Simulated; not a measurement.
A plane-wave DFT run (scalar-relativistic PAW potentials unless the input names others): input and command.

```yaml
crystal:
  lattice:
    - [-1.44279332, -1.44279332, -1.37608145]
    - [-1.44279332, -1.44279332, 1.37608145]
    - [-10.7780802636, 10.7780802636, 0.0]
  atoms:
    - { symbol: Cu, position: [0.5, 0.5, 0.0669184459] }
    - { symbol: Cu, position: [0.0, 0.0, 0.7362367682] }
    - { symbol: Cu, position: [0.5, 0.5, 0.3346457748] }
    - { symbol: Cu, position: [0.0, 0.0, 0.2007821103] }
    - { symbol: Cu, position: [0.5, 0.5, 0.6023731037] }
    - { symbol: Cu, position: [0.0, 0.0, 0.4685094393] }
basis:
  ecutwfc: 420
kpoints:
  mp_grid: { grid: [20, 20, 4] }
hamiltonian:
  xc: pbesol
scf:
  occupations: { method: fixed }
  max_iter: 100
output:
  forces: true
  eigenvalues: true
  stress: true
```

```bash
dft run input.yaml --threads 2 --pin off --max-ram 5120MiB --backend cpu --events-out ev --progress --plain --runs-dir out
```

Abridged log:
```
Basis set: ecut = 420 eV, 1669 PW (Γ), exchange–correlation on 36×36×216 points (8 copies of the dense FFT grid, shifted against one another)
Bands: 69, of which v1, the nominal top of the filled ones, is band 57 counted from 1 (56 counted from 0)
Symmetry: 8 space group operations
k-points: 333 of 1600
SCF iter   1: F=—  HF=-39528.043769 eV  |F-HF|=—  |Δ(HF+E_count)|=         —  Δρ=4.24e-2  dr2=9.49e-1  ethr=1.77e-3  ⟨swp⟩=4.5  Hψ=67591  notcnv=0  defer=3170
SCF iter   2: F=—  HF=-39527.911066 eV  |F-HF|=—  |Δ(HF+E_count)|=   1.33e-1  Δρ=2.19e-2  dr2=3.03e-1  ethr=8.33e-4  ⟨swp⟩=2.4  Hψ=38284  notcnv=0  defer=3078
SCF iter   3: F=—  HF=-39527.816215 eV  |F-HF|=—  |Δ(HF+E_count)|=   9.49e-2  Δρ=1.18e-2  dr2=1.11e-1  ethr=2.66e-4  ⟨swp⟩=2.4  Hψ=32581  notcnv=0  defer=3243
SCF iter   4: F=—  HF=-39527.818793 eV  |F-HF|=—  |Δ(HF+E_count)|=   2.58e-3  Δρ=2.47e-2  dr2=1.23e0  ethr=9.78e-5  ⟨swp⟩=2.0  Hψ=35413  notcnv=0  defer=3311  recentre
SCF iter   5: F=—  HF=-39527.785803 eV  |F-HF|=—  |Δ(HF+E_count)|=   3.30e-2  Δρ=2.57e-3  dr2=1.24e-2  ethr=9.78e-5  ⟨swp⟩=2.0  Hψ=31749  notcnv=0  defer=3317
SCF iter   6: F=—  HF=-39527.784226 eV  |F-HF|=—  |Δ(HF+E_count)|=   1.58e-3  Δρ=3.42e-3  dr2=2.14e-2  ethr=1.09e-5  ⟨swp⟩=2.3  Hψ=30629  notcnv=0  defer=3326
SCF iter   7: F=—  HF=-39527.785876 eV  |F-HF|=—  |Δ(HF+E_count)|=   1.65e-3  Δρ=5.80e-3  dr2=2.64e-2  ethr=1.09e-5  ⟨swp⟩=2.1  Hψ=31035  notcnv=0  defer=3324
SCF iter   8: F=—  HF=-39527.783427 eV  |F-HF|=—  |Δ(HF+E_count)|=   2.45e-3  Δρ=1.42e-3  dr2=3.06e-3  ethr=1.09e-5  ⟨swp⟩=2.3  Hψ=28770  notcnv=0  defer=3326
   ...
SCF iter  10: F=—  HF=-39527.783507 eV  |F-HF|=—  |Δ(HF+E_count)|=   1.27e-4  Δρ=6.12e-4  dr2=5.77e-4  ethr=1.25e-6  ⟨swp⟩=1.1  Hψ=21592  notcnv=0  defer=2367
SCF iter  11: F=—  HF=-39527.783658 eV  |F-HF|=—  |Δ(HF+E_count)|=   1.51e-4  Δρ=6.58e-4  dr2=5.71e-4  ethr=5.06e-7  ⟨swp⟩=2.0  Hψ=31618  notcnv=0  defer=3060
SCF iter  12: F=—  HF=-39527.783657 eV  |F-HF|=—  |Δ(HF+E_count)|=   7.85e-7  Δρ=1.54e-4  dr2=2.82e-5  ethr=5.01e-7  ⟨swp⟩=1.0  Hψ=21325  notcnv=0  defer=2110
SCF iter  13: F=—  HF=-39527.783662 eV  |F-HF|=—  |Δ(HF+E_count)|=   5.29e-6  Δρ=8.27e-5  dr2=5.08e-6  ethr=2.48e-8  ⟨swp⟩=2.0  Hψ=29686  notcnv=0  defer=2088
SCF iter  14: F=—  HF=-39527.783669 eV  |F-HF|=—  |Δ(HF+E_count)|=   6.25e-6  Δρ=1.61e-4  dr2=2.79e-5  ethr=4.46e-9  ⟨swp⟩=2.1  Hψ=38696  notcnv=0  defer=2293  recentre
SCF iter  15: F=—  HF=-39527.783666 eV  |F-HF|=—  |Δ(HF+E_count)|=   2.94e-6  Δρ=4.73e-5  dr2=1.96e-6  ethr=4.46e-9  ⟨swp⟩=2.0  Hψ=35101  notcnv=0  defer=2214
SCF iter  16: F=—  HF=-39527.783668 eV  |F-HF|=—  |Δ(HF+E_count)|=   2.71e-6  Δρ=2.06e-5  dr2=3.58e-7  ethr=1.71e-9  ⟨swp⟩=2.0  Hψ=30097  notcnv=0  defer=2463
SCF iter  17: F=-39527.783669 eV  HF=-39527.783669 eV  |F-HF|=5.59e-8  |Δ(HF+E_count)|=   8.37e-7  Δρ=3.53e-6  dr2=1.61e-8  ethr=8.77e-11  ⟨swp⟩=10.4  Hψ=126372  notcnv=0
SCF 1 converged in 17 iterations: F = -39527.783669 eV  dr2 = 1.61e-8
SCF converged after 17 iterations
Free energy (F): -39527.783669 eV
Harris-Foulkes:  -39527.783669 eV  (|F-HF|=5.59e-8)
Internal energy: -39527.783669 eV  (E = F + TS)
E sigma→0 (E₀):  -39527.783669 eV
Fermi energy:    16.871568 eV
--- Forces (eV/Å), atoms counted from 1 ---
  atom   1  Cu    -0.52144131     0.52144131     0.00000000
  atom   2  Cu     0.52144131    -0.52144131     0.00000000
  atom   3  Cu    -0.10354431     0.10354431     0.00000000
  atom   4  Cu     0.21587069    -0.21587069     0.00000000
  atom   5  Cu    -0.21587069     0.21587069     0.00000000
  atom   6  Cu     0.10354431    -0.10354431     0.00000000
--- Stress (GPa, compression-positive) ---
       -0.890583      11.018974       0.000000
       11.018974      -0.890583       0.000000
        0.000000       0.000000       5.824113
  P = ⅓ Tr σ = 1.3476 GPa (13.476 kbar)
```

Q: What should be changed?

A: The fault is fixed occupations on a metal: they fill the same number of bands at every k-point, while the true filling differs from point to point (scf.occupations: {"method": "gaussian", "width": 0.15} → {"method": "fixed"}, the first being the value of the sound run). Setting it back cures it. The log, from which this was withheld above, says: «WARN: a fill by count may have filled part of one level: at k-index 31 the highest filled band, 13.353665 eV, and the lowest empty band, 13.353665 eV, stand 1.243e-14 eV apart, within the solve's uncertainty, 3.162e-4 eV. If they are one level, whatever splits it, however little, can move the result. A smearing (`scf.occupations.method` with a `width`) well over the split that the run's distortions make …» The run converged all the same, with an energy at zero smearing 576 meV/atom above the reference's, pressure 1.35 GPa, largest force 0.737 eV/Å, no gap on the mesh, so convergence alone doesn't show that an input is right. A reference run from the same start on usual settings converged with pressure -3.15 GPa, largest force 0.119 eV/Å, no gap on the mesh.

It took 49 s on 2 threads of Intel(R) Xeon(R) Platinum 8559C (Emerald Rapids), on a shared host, peak memory 1.4 GiB.